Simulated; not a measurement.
A relaxation computed with an electronic-structure code, from input to last step.

```yaml
crystal:
  lattice:
    - [-2.7222007394, 2.7222007394, 5.4469944399]
    - [2.7222007394, -2.7222007394, 5.4469944399]
    - [2.7222007394, 2.7222007394, -5.4469944399]
  atoms:
    - { symbol: Sr, position: [0.0, 0.0, 0.0] }
    - { symbol: Sr, position: [0.75, 0.25, 0.5] }
    - { symbol: H, position: [0.6634757679, 0.7309793289, -0.1495388049] }
    - { symbol: H, position: [0.4521643668, 0.8035241518, 0.351359785] }
    - { symbol: H, position: [0.7610141623, 0.7917302371, 0.1859399244] }
    - { symbol: H, position: [0.4521643668, 0.1008045818, 0.648640215] }
    - { symbol: H, position: [0.8991954182, 0.5478356332, 0.351359785] }
    - { symbol: H, position: [0.2978356332, 0.1491954182, 0.851359785] }
    - { symbol: H, position: [0.1964758482, 0.5478356332, 0.648640215] }
    - { symbol: H, position: [0.2978356332, 0.4464758482, 0.148640215] }
    - { symbol: "N", position: [0.2394104166, 0.2394104166, 0.0] }
    - { symbol: "N", position: [0.9894104166, 0.4894104166, 0.5] }
    - { symbol: "N", position: [0.5105895834, 0.0105895834, 0.5] }
    - { symbol: "N", position: [0.7404283868, 0.642208751, -0.0364011195] }
basis:
  ecutwfc: 420
kpoints:
  mp_grid: { grid: [6, 6, 6] }
hamiltonian:
  xc: pbe
  dispersion: d3bj
scf:
  occupations: { method: gaussian, width: 0.02 }
output:
  forces: true
  stress: true
  eigenvalues: true
relax:
  adjacent_minimum: "off"
  f_tol: 0.04
  max_steps: 70
  cell: { stress_tol: 0.2 }
```

```bash
dft run input.yaml --threads 2 --pin off --max-ram 5120MiB --backend cpu --events-out ev --progress --plain --runs-dir out
```

These are results of DFT PBE+D3(BJ), scalar-relativistic, plane waves, PAW, not measurements.

Of 14 frames 10 are shown, positions in Å and forces in eV/Å; the SCF threshold varies from step to step. Steps run on the plane waves of an earlier cell, with a Pulay correction in the pressure. The basis is chosen afresh for the last frame, the zero of the energies, and can be on the way; energy and pressure step there, also at an unchanged geometry. The mark taken_back stands on steps that the optimiser undid.

```xyz
14
Lattice="-2.7222 2.7222 5.4470 2.7222 -2.7222 5.4470 2.7222 2.7222 -5.4470" Properties=species:S:1:pos:R:3:forces:R:3 pbc="T T T" step=1 free_energy_over_end_meV_per_atom=84.37 pressure_GPa=-0.11
Sr    0.0000    0.0000    0.0000    0.0840    0.2730    0.7960
Sr    0.0000    2.7222    2.7235    0.4730    0.1150   -0.3270
H    -0.2233   -0.5908    8.4101    0.3250   -0.6490   -0.2670
H     1.9129    0.0000    4.9259   -0.0910   -0.0870   -0.0720
H     0.5898    0.4225    7.4450   -0.7940    0.1190   -0.3040
H     0.8093    2.7222   -0.5211    0.0880   -0.0310    0.1410
H     0.0000    1.9129    5.9681   -0.1360    0.0010   -0.0050
H     1.9129    2.7222   -2.2024   -0.0670    0.0110   -0.0150
H     2.7222    0.8093    0.5211   -0.0690    0.1190    0.0580
H     0.8093    0.0000    3.2446    0.0360   -0.1450   -0.1310
N     0.0000    0.0000    2.6081   -0.2820    0.1270   -0.0440
N     0.0000    2.7222    5.3316    0.0830   -0.1340   -0.3470
N     0.0000    2.7222    0.1154   -0.3570    0.1470   -0.2190
N    -0.3665    0.1683    7.7295    0.7060    0.1360    0.7360
14
Lattice="-2.7448 2.7282 5.4187 2.7795 -2.7215 5.4327 2.7237 2.7005 -5.4153" Properties=species:S:1:pos:R:3:forces:R:3 pbc="T T T" step=2 free_energy_over_end_meV_per_atom=57.63 pressure_GPa=-0.53
Sr    0.0164    0.0557    0.1345   -0.0650   -0.0030   -0.4850
Sr    0.0609    2.7362    2.6742   -0.0980    0.1090    0.2660
H    -0.0857   -0.7282    8.3058   -0.1980    0.8830   -0.8310
H     1.9360   -0.0235    4.8675    0.0790   -0.0170   -0.0160
H     0.5749    0.4369    7.3505   -1.0280   -0.0050    0.0550
H     0.7881    2.7052   -0.4933   -0.1720    0.0410    0.1390
H    -0.0200    1.9107    5.9291   -0.0440    0.0080   -0.0620
H     1.9023    2.7088   -2.1653   -0.0010   -0.0030    0.0020
H     2.7346    0.7990    0.5059    0.0190    0.0130   -0.0410
H     0.8062   -0.0336    3.2088   -0.1560   -0.0180   -0.1270
N    -0.0258    0.0284    2.5983    0.0130    0.0360    0.3620
N     0.0246    2.7153    5.2861   -0.0440    0.0330    0.0080
N    -0.0582    2.7517    0.0997   -0.0770    0.1190   -0.1980
N    -0.3152    0.2202    7.8523    1.7700   -1.1960    0.9270
14
Lattice="-2.6762 2.7610 5.3655 2.8083 -2.7072 5.4046 2.6520 2.6830 -5.3386" Properties=species:S:1:pos:R:3:forces:R:3 pbc="T T T" step=4 free_energy_over_end_meV_per_atom=17.40 pressure_GPa=-0.06
Sr   -0.0218    0.0888    0.0249   -0.0570    0.0050   -0.1120
Sr    0.1309    2.7848    2.7154   -0.3640    0.0500   -0.1310
H     0.1208   -0.8871    8.0322   -0.0780    0.1220   -0.0880
H     1.9596    0.0347    4.8223    0.0080    0.0350   -0.0130
H     0.5511    0.4282    7.2253   -0.5670    0.0730    0.2310
H     0.7694    2.7645   -0.4527   -0.0350    0.0420    0.0020
H    -0.0465    1.9756    5.9165    0.0400   -0.0120    0.0560
H     1.8346    2.6940   -2.0972    0.0560    0.0070   -0.0560
H     2.6956    0.8328    0.5553    0.0030   -0.0260    0.0220
H     0.8066    0.0075    3.2000    0.0100    0.0250    0.0390
N    -0.0204    0.0620    2.5905   -0.0310    0.0200    0.0270
N     0.0382    2.7823    5.2848   -0.0390    0.0960   -0.0180
N    -0.0924    2.8165    0.1107    0.0100   -0.0150    0.0120
N    -0.0465    0.1396    8.0248    1.0460   -0.4220    0.0280
14
Lattice="-2.6287 2.7993 5.3053 2.8962 -2.7045 5.3916 2.5911 2.6669 -5.2579" Properties=species:S:1:pos:R:3:forces:R:3 pbc="T T T" step=5 free_energy_over_end_meV_per_atom=5.79 pressure_GPa=-0.43
Sr   -0.0607    0.1186    0.0036   -0.0450   -0.0100   -0.0850
Sr    0.1582    2.8095    2.6985   -0.1690   -0.0200   -0.0340
H     0.3000   -1.0074    7.8703   -0.0770    0.1570    0.0440
H     2.0179    0.1231    4.8207    0.0150    0.0250    0.0220
H     0.5514    0.4145    7.1697   -0.3380   -0.0250    0.2730
H     0.7401    2.8520   -0.4788   -0.0400    0.0480    0.0040
H    -0.0058    2.0467    5.9344   -0.0070    0.0230    0.0270
H     1.8575    2.6880   -2.0282    0.0390    0.0110   -0.0070
H     2.6485    0.8667    0.6096    0.0050   -0.0540    0.0040
H     0.8886    0.0485    3.1922   -0.0200    0.0220    0.0050
N     0.0624    0.0739    2.5788   -0.0180   -0.0170    0.0070
N     0.0549    2.8464    5.2898    0.0280    0.0810   -0.0540
N    -0.1066    2.8592    0.1093    0.0310   -0.0840   -0.0080
N     0.1484    0.0050    8.0343    0.5960   -0.1550   -0.1990
14
Lattice="-2.6426 2.8022 5.3634 2.8126 -2.6540 5.3743 2.6420 2.6534 -5.2893" Properties=species:S:1:pos:R:3:forces:R:3 pbc="T T T" step=7 free_energy_over_end_meV_per_atom=0.12 pressure_GPa=0.01
Sr   -0.0599    0.1033   -0.0055   -0.0050    0.0030   -0.0020
Sr    0.0952    2.7593    2.7178   -0.0030   -0.0060    0.0040
H     0.2081   -0.9903    7.8098   -0.0050   -0.0130   -0.0190
H     1.8436    0.2020    4.9637   -0.0070   -0.0040    0.0020
H     0.2359    0.5239    7.2620   -0.0020    0.0170    0.0100
H     0.6331    2.8810   -0.6088    0.0070   -0.0060   -0.0070
H    -0.0197    2.1645    6.0327    0.0040    0.0040    0.0030
H     2.0655    2.6389   -1.9493    0.0000   -0.0020    0.0050
H     2.6430    0.9663    0.5091    0.0040    0.0010   -0.0010
H     1.0196    0.0090    3.0917    0.0070   -0.0030    0.0000
N     0.1226    0.0356    2.5867    0.0030   -0.0030   -0.0040
N     0.0349    2.9020    5.3167    0.0010    0.0080   -0.0030
N    -0.0885    2.8152    0.1217   -0.0010   -0.0010    0.0020
N     0.1696   -0.0144    8.1366   -0.0020    0.0060    0.0090
14
Lattice="-2.6648 2.7909 5.3881 2.7752 -2.6421 5.3689 2.6860 2.6633 -5.3137" Properties=species:S:1:pos:R:3:forces:R:3 pbc="T T T" step=8 free_energy_over_end_meV_per_atom=0.20 pressure_GPa=-0.47 taken_back
Sr   -0.0501    0.0803    0.0003   -0.0210    0.0040   -0.0210
Sr    0.0714    2.7311    2.7268   -0.0020    0.0170   -0.0040
H     0.1376   -0.9611    7.7485   -0.0140    0.3400    0.1150
H     1.7891    0.1939    4.9933    0.1220   -0.0040    0.0330
H     0.1474    0.6087    7.3323   -0.0090   -0.0820    0.0760
H     0.6138    2.8443   -0.6374   -0.0980   -0.0040    0.0750
H    -0.0164    2.1963    6.0652    0.0040    0.0370   -0.0450
H     2.1551    2.6310   -1.9254    0.1110    0.0020   -0.1030
H     2.6572    1.0052    0.4682   -0.0010   -0.0260   -0.0330
H     1.0554   -0.0231    3.0501   -0.1740    0.0040   -0.0570
N     0.1275    0.0163    2.5938    0.0590   -0.0230    0.1710
N     0.0172    2.9130    5.3247    0.0140   -0.0150    0.0740
N    -0.0821    2.7980    0.1233   -0.0380   -0.0060   -0.0930
N     0.1015   -0.0069    8.1595    0.0470   -0.2430   -0.1890
14
Lattice="-2.6451 2.8010 5.3715 2.8016 -2.6492 5.3738 2.6507 2.6548 -5.2956" Properties=species:S:1:pos:R:3:forces:R:3 pbc="T T T" step=10 free_energy_over_end_meV_per_atom=0.06 pressure_GPa=-0.09
Sr   -0.0599    0.1001   -0.0050    0.0030   -0.0050    0.0040
Sr    0.0885    2.7532    2.7214    0.0110   -0.0030    0.0030
H     0.1916   -0.9849    7.7941   -0.0060    0.0620    0.0090
H     1.8304    0.2027    4.9719    0.0180   -0.0020    0.0130
H     0.2171    0.5467    7.2821   -0.0160   -0.0720    0.1290
H     0.6300    2.8740   -0.6143   -0.0190   -0.0040    0.0200
H    -0.0175    2.1760    6.0434    0.0000    0.0030   -0.0030
H     2.0834    2.6364   -1.9475   -0.0040   -0.0020    0.0100
H     2.6445    0.9777    0.5002    0.0000    0.0040   -0.0060
H     1.0259    0.0038    3.0858    0.0090   -0.0050    0.0000
N     0.1247    0.0308    2.5884   -0.0010   -0.0030   -0.0070
N     0.0307    2.9084    5.3215    0.0060    0.0010    0.0030
N    -0.0857    2.8117    0.1236   -0.0060   -0.0010   -0.0300
N     0.1567   -0.0157    8.1466    0.0060    0.0280   -0.1440
14
Lattice="-2.6505 2.7886 5.3872 2.7772 -2.6437 5.3782 2.6713 2.6645 -5.3148" Properties=species:S:1:pos:R:3:forces:R:3 pbc="T T T" step=11 free_energy_over_end_meV_per_atom=-0.11 pressure_GPa=0.00
Sr   -0.0529    0.0809   -0.0026    0.0000   -0.0020    0.0000
Sr    0.0832    2.7356    2.7263   -0.0010   -0.0040    0.0000
H     0.1610   -0.9587    7.7618    0.0000    0.0040   -0.0050
H     1.8067    0.1920    4.9861   -0.0010   -0.0010    0.0010
H     0.1737    0.5964    7.3351   -0.0030    0.0040    0.0050
H     0.6283    2.8458   -0.6173   -0.0020   -0.0020    0.0000
H    -0.0101    2.1926    6.0685    0.0020    0.0020    0.0000
H     2.1089    2.6357   -1.9532    0.0020   -0.0010    0.0000
H     2.6485    1.0022    0.4652    0.0000    0.0020   -0.0040
H     1.0282   -0.0200    3.0831    0.0010   -0.0020    0.0000
N     0.1223    0.0158    2.5945    0.0000   -0.0020    0.0010
N     0.0298    2.9054    5.3269    0.0010   -0.0010    0.0010
N    -0.0815    2.7940    0.1263    0.0000   -0.0010    0.0010
N     0.1282   -0.0111    8.1647    0.0000    0.0020   -0.0010
14
Lattice="-2.6567 2.7754 5.3993 2.7574 -2.6400 5.3820 2.6916 2.6749 -5.3317" Properties=species:S:1:pos:R:3:forces:R:3 pbc="T T T" step=13 free_energy_over_end_meV_per_atom=-0.11 pressure_GPa=0.00
Sr   -0.0509    0.0628    0.0001    0.0220   -0.0170   -0.0070
Sr    0.0751    2.7179    2.7288    0.0120   -0.0050    0.0030
H     0.1309   -0.9306    7.7362    0.0020   -0.0020   -0.0090
H     1.7859    0.1725    4.9998   -0.0140    0.0060   -0.0100
H     0.1439    0.6428    7.3798   -0.0170    0.0100   -0.0120
H     0.6244    2.8088   -0.6230    0.0090    0.0100   -0.0080
H     0.0042    2.2131    6.0959   -0.0130    0.0130   -0.0100
H     2.1350    2.6279   -1.9603   -0.0010    0.0120    0.0050
H     2.6572    1.0288    0.4232   -0.0070   -0.0170   -0.0020
H     1.0315   -0.0411    3.0817   -0.0010   -0.0030   -0.0020
N     0.1224    0.0009    2.5995   -0.0080   -0.0010   -0.0020
N     0.0252    2.8998    5.3290    0.0090    0.0100    0.0160
N    -0.0781    2.7766    0.1281   -0.0040   -0.0050    0.0190
N     0.0997   -0.0018    8.1804    0.0130   -0.0120    0.0200
14
Lattice="-2.6567 2.7754 5.3993 2.7574 -2.6400 5.3820 2.6916 2.6749 -5.3317" Properties=species:S:1:pos:R:3:forces:R:3 pbc="T T T" step=14 free_energy_over_end_meV_per_atom=0.00 pressure_GPa=-0.01
Sr   -0.0509    0.0628    0.0001    0.0220   -0.0160   -0.0070
Sr    0.0751    2.7179    2.7288    0.0120   -0.0050    0.0030
H     0.1309   -0.9306    7.7362    0.0020   -0.0020   -0.0090
H     1.7859    0.1725    4.9998   -0.0140    0.0060   -0.0100
H     0.1439    0.6428    7.3798   -0.0170    0.0110   -0.0130
H     0.6244    2.8088   -0.6230    0.0090    0.0100   -0.0090
H     0.0042    2.2131    6.0959   -0.0130    0.0140   -0.0100
H     2.1350    2.6279   -1.9603   -0.0020    0.0120    0.0050
H     2.6572    1.0288    0.4232   -0.0070   -0.0180   -0.0030
H     1.0315   -0.0411    3.0817   -0.0010   -0.0030   -0.0030
N     0.1224    0.0009    2.5995   -0.0070   -0.0010   -0.0020
N     0.0252    2.8998    5.3290    0.0090    0.0110    0.0170
N    -0.0781    2.7766    0.1281   -0.0050   -0.0050    0.0190
N     0.0997   -0.0018    8.1804    0.0130   -0.0130    0.0210
```

Time: 9.3 min on 2 threads of Arm Neoverse V1, on a shared host, peak memory 0.8 GiB.